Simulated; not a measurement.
SiO2 under strain — electric field gradients

The cell is a structure deposited in the COD, relaxed with PBE at fixed cell and then changed (z stretched by 3 %, ions relaxed).

```
CELL_PARAMETERS angstrom
4.77500 0.00000 0.00000
-2.38750 4.13527 0.00000
0.00000 0.00000 5.46374
ATOMIC_POSITIONS crystal
Si 0.45950 0.00000 0.83333
Si 0.00000 0.45950 0.16667
Si 0.54050 0.54050 0.50000
O 0.40521 0.28636 0.72736
O 0.28636 0.40521 0.27264
O 0.71364 0.11885 0.06069
O 0.59479 0.88115 0.60597
O 0.88115 0.59479 0.39403
O 0.11885 0.71364 0.93931
```

Sites (sets of like atoms) are named by element and the number of their first atom in this list.

Method: Kohn–Sham DFT, PBE, plane waves and PAW, scalar-relativistic, 420 eV cutoff, Γ-centred 7×7×6 k-points, Fermi–Dirac smearing 0.02 eV.

C_Q = eQV_zz/h, which is 24.18 MHz for Q = 1 b and V_zz = 10²¹ V/m²; η = (V_xx − V_yy)/V_zz.

17O: I = 5/2, Q = -25.58 mb. Q values from Pyykkö, Mol. Phys. 116, 1328 (2018).

Problem. Give the quadrupolar parameters of the distinct sites.

Solution. 

| site | atoms (order as listed) | first shell | V_zz (10²¹ V/m²) | η | C_Q (MHz) |
| --- | --- | --- | --- | --- | --- |
| Si | 1, 2, 3 | 4 O at 1.62–1.63 Å | -0.83 | 0.72 | – |
| O | 4, 5, 6, 7, 8, 9 | 2 Si at 1.62–1.63 Å, angle 137° | 8.99 | 0.30 | -5.56 |

At O V_zz runs parallel to the line that joins its two neighbours (within 2°).

Si has no stable isotope with a ground-state quadrupole moment in the table, so no C_Q is given.

The relaxation (4 steps) took 9.1 s of wall time (33 s of CPU time) and 0.53 GiB at its peak, on 4 threads of Intel Xeon Platinum 8488C (Sapphire Rapids) (x86_64; 16 cores open to the job, memory cap 8.0 GiB, no GPU), a shared host with a load of 0.3 a core.
